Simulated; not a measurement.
## Two runs on LiCuS$_{2}$

Structure from Materials Project entry mp-753722 (possibly hypothetical), not relaxed further.

First run: DFT, PBEsol, all-electron PAW with datasets made for the crystal, scalar-relativistic.

Command: `dft run input.yaml --threads 1 --pin off --max-ram 4096MiB --backend cpu --events-out ev --progress --plain --runs-dir out` The run took 100 s on 1 thread of Arm Neoverse V2, with other jobs on the host, peak memory 1.9 GiB.

```yaml
crystal:
  lattice:
    - [3.866076, -1.710553, 0.0]
    - [3.866076, 1.710553, 0.0]
    - [-2.801074, 0.0, 5.372651]
  atoms:
    - { symbol: Li, position: [0.5, 0.5, 0.5] }
    - { symbol: Cu, position: [0.5, 0.5, 0.0] }
    - { symbol: S, position: [0.873162, 0.873162, 0.734335] }
    - { symbol: S, position: [0.126838, 0.126838, 0.265665] }
kpoints:
  mp_grid: { grid: [13, 13, 8] }
  band_path:
    path:
      - [0.0, 0.0, 0.0]
      - [-0.3122437749, 0.3122437749, 0.0]
      - [-0.6877562251, -0.3122437749, 0.0]
      - [-0.5, -0.5, 0.0]
      - [0.0, 0.0, 0.0]
      - [-0.5, -0.5, 0.5]
      - [-0.724477691, -0.275522309, 0.5]
      - [-0.275522309, 0.275522309, 0.5]
      - [0.0, 0.0, 0.5]
    npoints: 8
scf:
  occupations: { method: fermi_dirac, width: 0.03 }
hamiltonian:
  xc: pbesol
  pseudopotentials: { kind: all_electron, datasets: crystal }
output:
  forces: true
  stress: true
  eigenvalues: true
  efg: { contact_densities: true }
```

Result: converged; pressure -3.61 GPa; largest force 0.319 eV/Å; no gap on the k mesh; 10 SCF iterations.

The input is then changed:

```diff
@@ -24,5 +24,6 @@
     npoints: 8
 scf:
-  occupations: { method: fermi_dirac, width: 0.03 }
+  occupations: { method: tetrahedron }
+  mixing: { algorithm: msr1, beta: 0.5, ndim: 8 }
 hamiltonian:
   xc: pbesol
```

What does the second run give?

It converged; energy at zero smearing -0.7 meV/atom from the first run; pressure -3.63 GPa; largest force 0.319 eV/Å; no gap on the k mesh; 12 SCF iterations.

The results part of its log:

```
SCF 1 converged in 12 iterations: F = -66894.119405 eV  dr2 = 4.11e-8
  Residual-converged pass: ⟨swp⟩=4.7  Hψ=20925  notcnv=0  reapply=4  max |occ|·‖R‖ = 6.7e-6 eV (tolerance 6.7e-6 eV)  dr2=4.16e-8  dr2_onsite=2.99e-8  max |Δocc| = 1.1e-8
  greatest PAW one-centre occupation: 0.955 electrons in one spin orbital (limit 2), on the Cu atom at site 1 (counted from 0), in its partial waves of l = 2
NSCF: frozen V_eff on 65 k-points
SCF converged after 12 iterations
Stability not checked: this state was not tested for a lower state beside it, because cold or Methfessel-Paxton smearing, or corrected tetrahedra, fill the levels in a way that the test cannot read (fill_not_monotonic; see scf.lower_state_search)
Free energy (F): -66894.119405 eV
Harris-Foulkes:  -66894.119405 eV  (|F-HF|=2.74e-8)
Internal energy: -66894.119408 eV  (E = F + TS)
E sigma→0 (E₀):  -66894.119405 eV
Entropy (-TS):   0.000003 eV (0.001 meV/atom)
Past the cutoff: the bands carry plane waves up to 1.75 times it, of which those up to 1.5 times it add -0.000397 eV an atom, each by itself; the spheres take 0.000162 eV an atom off the energy for waves past 1.75 times it
By the cutoff:   a pressure is off by up to 0.006 GPa (1.2 times the spheres' own share and the shells' term, over an atom's volume, and 0.004 GPa: a bound that held against runs at twice the plane waves)
Past the cutoffs: a stress includes 0.0005 GPa for waves and charges beyond them, in addition to the slope of what the spheres take
In the spheres:  the bands' charges fall short by 1.1e-5 e at most (sound up to 1e-3), those of shells solved beside the bands by 7.8e-9 e (sound up to 5e-4)
Fermi energy:    6.086938 eV
--- Per-component energies (eV) ---
  The terms above E_closure are by the made datasets' own strengths, without shells solved beside the bands.
--- Forces (eV/Å), atoms counted from 1 ---
  atom   1  Li     0.00000000     0.00000000     0.00000000
  atom   2  Cu     0.00000000     0.00000000     0.00000000
  atom   3  S      0.06643176     0.00000000     0.31172790
  atom   4  S     -0.06643176     0.00000000    -0.31172790
  max |Σ_I F_I| component: 0.00e0 eV/Å
--- Stress (GPa, compression-positive) ---
       -1.419993       0.000000      -0.630683
        0.000000      -4.963322       0.000000
       -0.630683       0.000000      -4.506580
  P = ⅓ Tr σ = -3.6300 GPa (-36.300 kbar)
  It holds what live shells' own plane waves past their cutoff add
--- PAW observables at the nuclei: V_zz in 10²¹ V/m², potentials from the cell's mean, atoms counted from 1 ---
  atom   1  Li V_zz =    -0.070720   η = 0.2578   by run symmetry: allowed
            electrostatic potential = -166.943524 V   contact ρ = 92.871755 e/Å³
  atom   2  Cu V_zz =    -4.611829   η = 0.3357   by run symmetry: allowed
            electrostatic potential = -3749.286574 V   contact ρ = 147327.204725 e/Å³
  atom   3  S  V_zz =   -15.594223   η = 0.4699   by run symmetry: allowed
            electrostatic potential = -1629.559370 V   contact ρ = 19721.249377 e/Å³
  atom   4  S  V_zz =   -15.594223   η = 0.4699   by run symmetry: allowed
            electrostatic potential = -1629.559370 V   contact ρ = 19721.249377 e/Å³
--- Band table (eV; the first three rows and the last of 371) ---
  k-point 0: bands = ["-7.6588", "-5.4346", "0.0086", "1.4078", "2.9684", "3.2273", "3.3373", "3.5503", "3.8152", "4.9276", "5.8342", "6.9021", "6.9317", "9.7011"]
  k-point 1: bands = ["-7.6042", "-5.5659", "0.2173", "1.4201", "2.9419", "3.2313", "3.3370", "3.5522", "3.8842", "4.8198", "5.7468", "6.6089", "7.0574", "9.8188"]
  k-point 2: bands = ["-7.4449", "-5.8944", "0.7528", "1.4508", "2.8875", "3.2500", "3.3363", "3.5683", "4.0567", "4.5998", "5.5195", "5.8400", "7.4007", "10.0210"]
  k-point 370: bands = ["-7.3970", "-5.2957", "0.1441", "1.3909", "1.8463", "2.5857", "3.2026", "3.4163", "3.9019", "4.5337", "5.2494", "5.8583", "7.4337", "9.9650"]
```
